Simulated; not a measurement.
## Clamped-ion strain scan in CdCl2

The calculation used DFT PBE+D3(BJ), scalar-relativistic, plane waves, PAW. Settings: plane waves to 420 eV, k-mesh 9×9×9 (Γ-centred), Gaussian smearing 0.05 eV. No spin polarisation. Energies are free energies at this smearing, counted from the undisturbed cell; pressure is positive in compression.

The undisturbed cell (as given, not relaxed at this level; it stands at -0.2 GPa, and it needn't be the usual structure):

```
Cd Cl
1.0
     1.92673    1.11240    5.81921
    -1.92673    1.11240    5.81921
     0.00000   -2.22479    5.81921
Cd Cl
1 2
Direct
  0.00000 0.00000 0.00000
  0.75000 0.75000 0.75000
  0.25000 0.25000 0.25000
```

The cell is strained by ε times the Voigt pattern (1, -1, 0, 0, 0, 0) (xx, yy, zz, yz, xz, xy; engineering shear) with fractional coordinates fixed.

Question: Over the sampled range (-0.1500 to 0.1500), is the undisturbed cell the lowest point?

Answer: Yes, every other sampled point lies higher.

Question: Which end lies higher in energy, -0.1500 or +0.1500?

Answer: -0.1500: 151.2 against 109.9.

Question: Does the gap on the k-mesh survive along the scan?

Answer: It is 3.41 eV at the start and stays between 2.60 and 3.41 eV.

The scan:

| ε | ΔE (meV/atom) |
| --- | --- |
| -0.1500 | 151.2 |
| -0.1125 | 79.2 |
| -0.0750 | 33.0 |
| -0.0375 | 7.8 |
| 0.0000 | 0.0 |
| 0.0375 | 7.2 |
| 0.0750 | 27.9 |
| 0.1125 | 61.8 |
| 0.1312 | 83.9 |
| 0.1500 | 109.9 |

Time and hardware: 10 of the runs behind this (PBE+D3(BJ) single point; inputs of 3 atoms) took 2.2 to 5.6 s of wall time each (median 4.7 s), on one thread (processor not recorded). Launch command: `dft run input.yaml --threads 1 --pin off --max-ram 1228MiB --backend cpu --events-out ev --progress --plain --runs-dir out`. The program was a development build.
